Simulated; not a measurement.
# Ru: a stacking-fault curve

Aim: for Ru, slide the crystal rigidly across a (1 0 0) plane.

Computed with an electronic-structure code (DFT PBEsol, scalar-relativistic, plane waves, PAW, unless a step's input says otherwise).

3 further runs of the same task are left out: 1 that didn't finish, 2 set aside as unsound or not needed.

### 1 The system as given

Symmetry: P6_3/mmc, No. 194, hexagonal system. The conventional cell has a = 2.690 Å, b = 2.690 Å, c = 4.252 Å, α = 90.00°, β = 90.00°, γ = 120.00°. Ru (site symmetry -6m2) is surrounded by 12 Ru at 2.63 to 2.69 Å.

Coordinates:

```cif
data_structure
_symmetry_space_group_name_H-M 'P6_3/mmc'
_symmetry_Int_Tables_number 194
_cell_length_a 2.6895
_cell_length_b 2.6895
_cell_length_c 4.2519
_cell_angle_alpha 90.000
_cell_angle_beta 90.000
_cell_angle_gamma 120.000
_cell_volume 26.64
loop_
_atom_site_label
_atom_site_type_symbol
_atom_site_symmetry_multiplicity
_atom_site_Wyckoff_symbol
_atom_site_fract_x
_atom_site_fract_y
_atom_site_fract_z
_atom_site_occupancy
Ru1 Ru 2 d 0.33333 0.66667 0.75000 1
```

It is built from the cell relaxed beforehand with the same method (13.32 Å³/atom).

### 2 Zero of the scan

input.yaml reads:

```yaml
crystal:
  lattice:
    - [1.3447619998, -2.3291961078, 0.0]
    - [0.0, 0.0, -4.2519209491]
    - [8.0685719989, 4.6583922155, 0.0]
  atoms:
    - { symbol: Ru, position: [0.5, 0.75, 0.0833333333] }
    - { symbol: Ru, position: [0.0, 0.75, 0.3333333333] }
    - { symbol: Ru, position: [0.5, 0.75, 0.5833333333] }
    - { symbol: Ru, position: [0.0, 0.75, 0.8333333333] }
    - { symbol: Ru, position: [0.0, 0.25, 0.1666666667] }
    - { symbol: Ru, position: [0.5, 0.25, 0.4166666667] }
    - { symbol: Ru, position: [0.0, 0.25, 0.6666666667] }
    - { symbol: Ru, position: [0.5, 0.25, 0.9166666667] }
basis:
  ecutwfc: 420
kpoints:
  mp_grid: { grid: [22, 14, 7] }
hamiltonian:
  xc: pbesol
scf:
  occupations: { method: gaussian, width: 0.15 }
output:
  forces: true
  stress: true
  eigenvalues: true
```

Launch:

```
$ dft run input.yaml --threads 2 --pin off --max-ram 5120MiB --backend cpu --events-out ev --progress --plain --runs-dir out
```

What it wrote, cut to the lines that bear on the results:

```text
Warning: RAYON_NUM_THREADS=2 ignored (pool sized by the plan → 2); use --threads N
[...]
Pseudopotentials: kind: paw
Pseudopotential: Ru, paw, valence charge 16, recommended cutoff 420 eV (normal), Ru.paw
Functional definition: PBEsol
[...]
Crystal: 8 atoms, lattice volume = 106.543 Å³
Basis set: ecut = 420 eV, 2093 PW (Γ), exchange–correlation on 36×60×128 points (8 copies of the dense FFT grid, shifted against one another)
Bands: 77, of which v1, the nominal top of the filled ones, is band 64 counted from 1 (63 counted from 0)
Symmetry: 32 space group operations
Space group: P63/mmc (ITA 194), of the structure as read, at distance tolerance 4.7e-5 Å
k-points: 384 of 2156
[...]
SCF iter   1: F=—  HF=-46532.087815 eV  |F-HF|=—  |Δ(HF+E_count)|=         —  Δρ=1.09e-2  dr2=7.84e-2  ethr=1.77e-3  ⟨swp⟩=5.0  Hψ=94497  notcnv=0
[...]
SCF iter   6: F=-46532.072619 eV  HF=-46532.072619 eV  |F-HF|=7.79e-9  |Δ(HF+E_count)|=   1.75e-7  Δρ=5.95e-6  dr2=2.77e-8  ethr=7.81e-11  ⟨swp⟩=6.3  Hψ=114012  notcnv=0
[...]
SCF converged after 6 iterations
Free energy (F): -46532.072619 eV
[...]
E sigma→0 (E₀):  -46532.038791 eV
Entropy (-TS):   -0.067656 eV (-8.457 meV/atom)
Fermi energy:    23.941564 eV
[...]
--- Forces (eV/Å), atoms counted from 1 ---
  atom   1  Ru    -0.00221962    -0.00128150    -0.00000000
  atom   2  Ru    -0.00221962    -0.00128150     0.00000000
  atom   3  Ru    -0.00221962    -0.00128150    -0.00000000
  atom   4  Ru    -0.00221962    -0.00128150     0.00000000
  atom   5  Ru     0.00221962     0.00128150     0.00000000
  atom   6  Ru     0.00221962     0.00128150     0.00000000
  atom   7  Ru     0.00221962     0.00128150     0.00000000
  atom   8  Ru     0.00221962     0.00128150     0.00000000
[...]
--- Stress (GPa, compression-positive) ---
        0.308264       0.015380      -0.000000
        0.015380       0.290504      -0.000000
        0.000000      -0.000000      -0.449404
  P = ⅓ Tr σ = 0.0498 GPa (0.498 kbar)
--- Band table (eV; the first three rows and the last of 384) ---
[...]
```

It took 74 s on 2 threads of Arm Neoverse V2, shared host; peak memory 1.9 GiB.

The cell is repeated 4 times, 8 atoms in all. Reference values: F = -46532.0726 eV; pressure 0.05 GPa; largest force 0.003 eV/Å; gap on the mesh none (metal).

### 3 Variant: dr2_threshold 1.0e-06

Changes to input.yaml since step 2:

```diff
@@ -22,5 +22,6 @@
   occupations: { method: gaussian, width: 0.15 }
+  convergence: { dr2_threshold: 1.0e-06 }
 output:
   forces: true
+  eigenvalues: true
   stress: true
-  eigenvalues: true
```

Launch:

```
$ dft run input.yaml --threads 2 --pin off --max-ram 5120MiB --backend cpu --events-out ev --progress --plain --runs-dir out
```

What it wrote, cut to the lines that bear on the results:

```text
Warning: scf.convergence.dr2_threshold = 1e-6 eV is looser than this run's default, which is 1e-7 eV or tighter. The error in the forces grows as the threshold's square root, so leave the key out unless less accurate forces are enough
Warning: output.stress: scf.convergence.dr2_threshold = 1e-6 eV is looser than the 8e-10 eV advised for a printed stress (1e-10 eV for each atom of the cell: 8). What an SCF threshold leaves in a stress goes as its square root, and in the free energy as the threshold itself, and one [...]
Warning: RAYON_NUM_THREADS=2 ignored (pool sized by the plan → 2); use --threads N
[...]
[... 3 set-up lines as earlier in the session ...]
[...]
Crystal: 8 atoms, lattice volume = 106.543 Å³
Basis set: ecut = 420 eV, 2093 PW (Γ), exchange–correlation on 36×60×128 points (8 copies of the dense FFT grid, shifted against one another)
Bands: 77, of which v1, the nominal top of the filled ones, is band 64 counted from 1 (63 counted from 0)
[... 2 set-up lines as earlier in the session ...]
k-points: 384 of 2156
[...]
SCF iter   1: F=—  HF=-46532.087815 eV  |F-HF|=—  |Δ(HF+E_count)|=         —  Δρ=1.09e-2  dr2=7.84e-2  ethr=1.77e-3  ⟨swp⟩=5.0  Hψ=94497  notcnv=0
[...]
SCF iter   6: F=-46532.072619 eV  HF=-46532.072619 eV  |F-HF|=7.85e-9  |Δ(HF+E_count)|=   1.76e-7  Δρ=5.93e-6  dr2=2.76e-8  ethr=4.99e-10  ⟨swp⟩=5.5  Hψ=103566  notcnv=0
[...]
SCF converged after 6 iterations
Free energy (F): -46532.072619 eV
[...]
E sigma→0 (E₀):  -46532.038791 eV
Entropy (-TS):   -0.067656 eV (-8.457 meV/atom)
Fermi energy:    23.941565 eV
[...]
--- Forces (eV/Å), atoms counted from 1 ---
  atom   1  Ru    -0.00222058    -0.00128205    -0.00000000
  atom   2  Ru    -0.00222058    -0.00128205    -0.00000000
  atom   3  Ru    -0.00222058    -0.00128205    -0.00000000
  atom   4  Ru    -0.00222058    -0.00128205     0.00000000
  atom   5  Ru     0.00222058     0.00128205    -0.00000000
  atom   6  Ru     0.00222058     0.00128205    -0.00000000
  atom   7  Ru     0.00222058     0.00128205    -0.00000000
  atom   8  Ru     0.00222058     0.00128205    -0.00000000
[...]
--- Stress (GPa, compression-positive) ---
        0.308276       0.015379      -0.000000
        0.015379       0.290518       0.000000
        0.000000       0.000000      -0.449362
  P = ⅓ Tr σ = 0.0498 GPa (0.498 kbar)
--- Band table (eV; the first three rows and the last of 384) ---
[...]
```

It took 80 s on 2 threads of Arm Neoverse V2, shared host; peak memory 1.9 GiB.

```tsv
run	ending	energy change	pressure (GPa)	gap (eV)	force (eV/Å)	cycles	time
step 2	converged	0	0.0	0.00	0.00	6	74 s
variant	converged	0.0 meV/atom	0.0	0.00	0.00	6	80 s
```

Energy and cycle count are those of the reference, so the change (convergence setting) left the result and the number of cycles as they were.

### 4 The scan: a stacking-fault curve

The cut lies on the cell's a–b face, a (1 0 0) plane of area 11.44 Å², between layers 1.55 Å apart (Ru below, Ru above); the cell is 9.3 Å thick. Vector c is tilted by f times 1·a − 1·b (length 5.031 Å) with the atoms' Cartesian places fixed: one unrelaxed fault per cell.

### 5 f = 0.167

input.yaml reads:

```yaml
crystal:
  lattice:
    - [1.3447619998, -2.3291961078, 0.0]
    - [0.0, 0.0, -4.2519209491]
    - [8.2927438243, 4.2701152243, 0.7087952222]
  atoms:
    - { symbol: Ru, position: [0.3610833333, 0.8889166667, 0.8333333333] }
    - { symbol: Ru, position: [-0.0138916667, 0.7638916667, 0.0833333333] }
    - { symbol: Ru, position: [0.4444333333, 0.8055666667, 0.3333333333] }
    - { symbol: Ru, position: [-0.0972416667, 0.8472416667, 0.5833333333] }
    - { symbol: Ru, position: [-0.1528083333, 0.4028083333, 0.9166666667] }
    - { symbol: Ru, position: [0.4722166667, 0.2777833333, 0.1666666667] }
    - { symbol: Ru, position: [-0.0694583333, 0.3194583333, 0.4166666667] }
    - { symbol: Ru, position: [0.3888666667, 0.3611333333, 0.6666666667] }
basis:
  ecutwfc: 420
kpoints:
  mp_grid: { grid: [22, 14, 7] }
hamiltonian:
  xc: pbesol
scf:
  occupations: { method: gaussian, width: 0.15 }
output:
  forces: true
  stress: true
  eigenvalues: true
  write_density: true
  write_potential: true
  elf: true
  volumetric_format: npy
```

Launch:

```
$ dft run input.yaml --threads 2 --pin off --max-ram 5120MiB --backend cpu --events-out ev --progress --plain --runs-dir out
```

What it wrote, cut to the lines that bear on the results:

```text
Warning: RAYON_NUM_THREADS=2 ignored (pool sized by the plan → 2); use --threads N
[...]
[... 3 set-up lines as earlier in the session ...]
[...]
Crystal: 8 atoms, lattice volume = 106.543 Å³
Basis set: ecut = 420 eV, 2107 PW (Γ), exchange–correlation on 36×60×128 points (8 copies of the dense FFT grid, shifted against one another)
Bands: 77, of which v1, the nominal top of the filled ones, is band 64 counted from 1 (63 counted from 0)
Symmetry: 2 space group operations
Space group: P-1 (ITA 2), of the structure as read, at distance tolerance 4.7e-5 Å
k-points: 1080 of 2156
[...]
SCF iter   1: F=—  HF=-46530.286718 eV  |F-HF|=—  |Δ(HF+E_count)|=         —  Δρ=1.34e-2  dr2=2.80e-1  ethr=1.77e-3  ⟨swp⟩=5.0  Hψ=256844  notcnv=0
[...]
SCF iter   7: F=-46530.260927 eV  HF=-46530.260927 eV  |F-HF|=1.31e-8  |Δ(HF+E_count)|=   2.37e-8  Δρ=5.43e-6  dr2=2.52e-8  ethr=7.81e-11  ⟨swp⟩=11.7  Hψ=515604  notcnv=0
[...]
SCF converged after 7 iterations
Free energy (F): -46530.260927 eV
[...]
E sigma→0 (E₀):  -46530.220347 eV
Entropy (-TS):   -0.081160 eV (-10.145 meV/atom)
Fermi energy:    23.998742 eV
[...]
--- Forces (eV/Å), atoms counted from 1 ---
  atom   1  Ru    -0.64132855    -0.41206768     0.05553349
  atom   2  Ru     4.08585127     1.96671691    -3.63679063
  atom   3  Ru    -0.06602304     0.04336165    -0.10969660
  atom   4  Ru     0.40139776     0.08819599     0.07316371
  atom   5  Ru    -4.08585127    -1.96671691     3.63679063
  atom   6  Ru     0.64132855     0.41206768    -0.05553349
  atom   7  Ru    -0.40139776    -0.08819599    -0.07316371
  atom   8  Ru     0.06602304    -0.04336165     0.10969660
[...]
--- Stress (GPa, compression-positive) ---
        8.829100       4.514042      -9.981249
        4.514042       5.268709      -2.475375
       -9.981249      -2.475375      10.218979
  P = ⅓ Tr σ = 8.1056 GPa (81.056 kbar)
--- Band table (eV; the first three rows and the last of 1080) ---
[...]
```

Run time: 5 min. Hardware: 2 threads of Arm Neoverse V2, shared host; peak memory 4.8 GiB.

Density in a lattice plane of the grid's cell (edges 4.25 and 9.35 Å, at 0.389 of the third edge), which holds Ru.

Values in e/Å³, 12 rows by 6 columns:
```
1.14 0.32 0.41 0.38 0.37 1.53
6.53 0.45 0.32 0.31 0.94 9.20
0.98 0.50 1.94 0.95 0.50 1.95
0.32 1.69 9.80 4.57 0.37 0.32
0.32 0.51 2.17 0.67 0.31 0.41
0.22 0.23 0.31 0.22 0.23 0.31
0.49 0.33 0.43 0.31 0.69 2.10
1.43 0.32 0.33 0.36 4.37 9.49
0.47 0.92 1.77 0.46 0.90 1.77
0.42 5.78 8.50 0.77 0.33 0.34
0.32 0.99 1.29 0.36 0.47 0.52
0.20 0.19 0.28 0.28 0.30 0.31
```
Columns run along the first of these edges and rows up along the second, over one cell in 6 and 12 even steps from the bottom left corner. Atoms in the plane (fractional): Ru at (0.89, 0.83), Ru at (0.81, 0.33), Ru at (0.36, 0.67).

ELF in the same plane.

Ten even steps from ' ' (0.20) to '@' (0.67):
```
    ............  ..
**..::........  **@@
@@--..::..::..==@@--
@@::::........==@@##
::::..==++::::..==++
....**@@%%@@..::..  
::  ##**++@@..::::..
::..--%%%%--..::....
....        ....::..
..  ..::::..  ..::::
  ..........    ..  
..........::  ++%%##
==..::..::..::@@++@@
::..........::@@%%@@
::..--++--....--++--
..--@@%%%%..::....::
..++@@##@@..::......
::::##%%--  ........
..        ..    ....
..  ........    ....
```
Columns run along the first of these edges and rows up along the second, over one cell in 10 and 20 even steps from the bottom left corner. Atoms in the plane (fractional): Ru at (0.89, 0.83), Ru at (0.81, 0.33), Ru at (0.36, 0.67).

Both are smooth fields of the valence electrons: close to the nuclei they are not physical.

### 6 At f = 0.333

input.yaml reads:

```yaml
crystal:
  lattice:
    - [1.3447619998, -2.3291961078, 0.0]
    - [0.0, 0.0, -4.2519209491]
    - [8.5167811735, 3.8820711527, 1.4171652523]
  atoms:
    - { symbol: Ru, position: [0.22225, 1.02775, 0.8333333333] }
    - { symbol: Ru, position: [-0.027775, 0.777775, 0.0833333333] }
    - { symbol: Ru, position: [0.3889, 0.8611, 0.3333333333] }
    - { symbol: Ru, position: [-0.194425, 0.944425, 0.5833333333] }
    - { symbol: Ru, position: [-0.305525, 0.555525, 0.9166666667] }
    - { symbol: Ru, position: [0.44445, 0.30555, 0.1666666667] }
    - { symbol: Ru, position: [-0.138875, 0.388875, 0.4166666667] }
    - { symbol: Ru, position: [0.2778, 0.4722, 0.6666666667] }
basis:
  ecutwfc: 420
kpoints:
  mp_grid: { grid: [22, 14, 7] }
hamiltonian:
  xc: pbesol
scf:
  occupations: { method: gaussian, width: 0.15 }
output:
  forces: true
  stress: true
  eigenvalues: true
```

Launch:

```
$ dft run input.yaml --threads 2 --pin off --max-ram 5120MiB --backend cpu --events-out ev --progress --plain --runs-dir out
```

What it wrote, cut to the lines that bear on the results:

```text
Warning: RAYON_NUM_THREADS=2 ignored (pool sized by the plan → 2); use --threads N
[...]
[... 3 set-up lines as earlier in the session ...]
[...]
Crystal: 8 atoms, lattice volume = 106.543 Å³
Basis set: ecut = 420 eV, 2109 PW (Γ), exchange–correlation on 36×60×128 points (8 copies of the dense FFT grid, shifted against one another)
Bands: 77, of which v1, the nominal top of the filled ones, is band 64 counted from 1 (63 counted from 0)
[... 2 set-up lines as earlier in the session ...]
k-points: 1080 of 2156
[...]
SCF iter   1: F=—  HF=-46528.043461 eV  |F-HF|=—  |Δ(HF+E_count)|=         —  Δρ=1.62e-2  dr2=1.95e-1  ethr=1.77e-3  ⟨swp⟩=5.0  Hψ=279153  notcnv=0
[...]
SCF iter   7: F=-46527.993679 eV  HF=-46527.993679 eV  |F-HF|=6.73e-8  |Δ(HF+E_count)|=   1.19e-9  Δρ=5.57e-6  dr2=8.27e-8  ethr=7.81e-11  ⟨swp⟩=8.1  Hψ=325781  notcnv=0
[...]
SCF converged after 7 iterations
Free energy (F): -46527.993679 eV
[...]
E sigma→0 (E₀):  -46527.954091 eV
Entropy (-TS):   -0.079176 eV (-9.897 meV/atom)
Fermi energy:    24.079579 eV
[...]
--- Forces (eV/Å), atoms counted from 1 ---
  atom   1  Ru    -0.12430371    -0.00165489    -0.03050314
  atom   2  Ru    12.56369227     1.88227190    -5.58257504
  atom   3  Ru     0.54883320     0.11930364    -0.08579056
  atom   4  Ru     0.28355929     0.36483420     0.08561329
  atom   5  Ru   -12.56369227    -1.88227190     5.58257504
  atom   6  Ru     0.12430371     0.00165489     0.03050314
  atom   7  Ru    -0.28355929    -0.36483420    -0.08561329
  atom   8  Ru    -0.54883320    -0.11930364     0.08579056
[...]
--- Stress (GPa, compression-positive) ---
       37.921696      -2.457500     -15.661564
       -2.457499      10.532699      -0.854164
      -15.661565      -0.854165      10.121875
  P = ⅓ Tr σ = 19.5254 GPa (195.254 kbar)
--- Band table (eV; the first three rows and the last of 1080) ---
[...]
```

Run time: 3.5 min. Hardware: 2 threads of Arm Neoverse V2, shared host; peak memory 4.8 GiB.

### 7 Point f = 0.500

input.yaml reads:

```yaml
crystal:
  lattice:
    - [1.3447619998, -2.3291961078, 0.0]
    - [0.0, 0.0, -4.2519209491]
    - [8.7409529988, 3.4937941616, 2.1259604746]
  atoms:
    - { symbol: Ru, position: [0.0833333334, 1.1666666666, 0.8333333333] }
    - { symbol: Ru, position: [-0.0416666666, 0.7916666666, 0.0833333333] }
    - { symbol: Ru, position: [0.3333333334, 0.9166666666, 0.3333333333] }
    - { symbol: Ru, position: [-0.2916666666, 1.0416666666, 0.5833333333] }
    - { symbol: Ru, position: [-0.4583333334, 0.7083333333, 0.9166666667] }
    - { symbol: Ru, position: [0.4166666666, 0.3333333334, 0.1666666667] }
    - { symbol: Ru, position: [-0.2083333333, 0.4583333334, 0.4166666667] }
    - { symbol: Ru, position: [0.1666666667, 0.5833333334, 0.6666666667] }
basis:
  ecutwfc: 420
kpoints:
  mp_grid: { grid: [22, 14, 7] }
hamiltonian:
  xc: pbesol
scf:
  occupations: { method: gaussian, width: 0.15 }
output:
  forces: true
  stress: true
  eigenvalues: true
```

Launch:

```
$ dft run input.yaml --threads 2 --pin off --max-ram 5120MiB --backend cpu --events-out ev --progress --plain --runs-dir out
```

What it wrote, cut to the lines that bear on the results:

```text
Warning: crystal.symmetry: narrowed to the stabiliser of the k-point mesh — unitary ops 8 → 2; excluded 6 operations that carry a point of the 22×14×7 mesh (shift [0, 0, 0]) off the mesh (the run samples exactly the mesh kpoints.mp_grid names, as under crystal.symmetry.detect: false, and [...]
Warning: RAYON_NUM_THREADS=2 ignored (pool sized by the plan → 2); use --threads N
[...]
[... 3 set-up lines as earlier in the session ...]
[...]
Crystal: 8 atoms, lattice volume = 106.543 Å³
Basis set: ecut = 420 eV, 2113 PW (Γ), exchange–correlation on 36×60×144 points (8 copies of the dense FFT grid, shifted against one another)
Bands: 77, of which v1, the nominal top of the filled ones, is band 64 counted from 1 (63 counted from 0)
[... 1 set-up line as earlier in the session ...]
k-points: 1080 of 2156
[...]
SCF iter   1: F=—  HF=-46527.173267 eV  |F-HF|=—  |Δ(HF+E_count)|=         —  Δρ=1.63e-2  dr2=4.24e-1  ethr=1.77e-3  ⟨swp⟩=5.0  Hψ=273912  notcnv=0
[...]
SCF iter   8: F=-46527.120649 eV  HF=-46527.120649 eV  |F-HF|=3.45e-9  |Δ(HF+E_count)|=   1.79e-8  Δρ=1.93e-6  dr2=5.42e-9  ethr=7.81e-11  ⟨swp⟩=8.2  Hψ=279973  notcnv=0
[...]
SCF converged after 8 iterations
Free energy (F): -46527.120649 eV
[...]
E sigma→0 (E₀):  -46527.080084 eV
Entropy (-TS):   -0.081129 eV (-10.141 meV/atom)
Fermi energy:    24.096306 eV
[...]
--- Forces (eV/Å), atoms counted from 1 ---
  atom   1  Ru    -0.19809347    -0.11418843     0.00007010
  atom   2  Ru    10.90261415     6.29485068     0.00009103
  atom   3  Ru     0.83970618     0.48496324    -0.00003719
  atom   4  Ru     0.45292029     0.26170420    -0.00007865
  atom   5  Ru   -10.90261415    -6.29485068    -0.00009103
  atom   6  Ru     0.19809347     0.11418843    -0.00007010
  atom   7  Ru    -0.45292029    -0.26170420     0.00007865
  atom   8  Ru    -0.83970618    -0.48496324     0.00003719
[...]
--- Stress (GPa, compression-positive) ---
       32.592290       1.554826       0.000153
        1.554826      30.794999      -0.001309
        0.000153      -0.001309       5.426801
  P = ⅓ Tr σ = 22.9380 GPa (229.380 kbar)
--- Band table (eV; the first three rows and the last of 1080) ---
[...]
```

It took 3.8 min on 2 threads of Arm Neoverse V2, shared host; peak memory 4.8 GiB.

### 8 Results of the scan

The scan, with free energies counted from the undisturbed cell:

```tsv
f	γ (mJ/m²)	shear traction (GPa)
0.000	0	0.0
0.167	2538	44.0
0.333	5715	30.2
0.500	6938	0.0
```

### 9 Summary of results

| quantity | value |
| --- | --- |
| highest fault energy sampled | 6938 mJ/m² at f = 0.500 |
| largest shear traction sampled | 44.0 GPa |
| step 3, run with dr2_threshold 1.0e-06 (against step 2) | 0.0 meV/atom |

The highest point computed is 6938 mJ/m², at f = 0.500; the true top can lie between points. The values are for rigid blocks: relaxation normal to the plane would bring them down.
